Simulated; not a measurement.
Take a crystal in which Zr has been replaced by Hf on all its sites, with the cell rescaled by a rough guess (in some cases also distorted within its space group) and nothing relaxed:

```
Hf C N
1.0
     1.64332    0.94877    5.36719
    -1.64332    0.94877    5.36719
     0.00000   -1.89754    5.36719
Hf C N
2 1 1
Direct
  0.74907 0.74907 0.74907
  0.25093 0.25093 0.25093
  0.00000 0.00000 0.00000
  0.50000 0.50000 0.50000
```

Computed with an electronic-structure code, DFT PBE, scalar-relativistic, plane waves, PAW.

Cutoff 420 eV; k points 15×15×15 on the computed 4-atom cell (Γ-centred); Gaussian smearing, width 0.10 eV; no spin polarisation.

(1) What pressure does the cell carry?

(2) Is it a metal on this mesh?

(3) What is its energy against the elements in their standard states?

Spin-orbit coupling is left out, which matters for the bands of heavy elements.

## Answers

(1) The pressure is -6.9 GPa (positive in compression), so the cell would contract.

(2) Yes, a band crosses the Fermi level.

(3) -1.346 eV/atom at this unrelaxed geometry, with the elements in the same functional.

Time and hardware: 4 timed runs behind this (inputs of 2 to 4 atoms) took 2.5 to 22 s of wall time each, on one thread (processor not recorded). Among them: PBE single point, 22 s. The program was a development build.
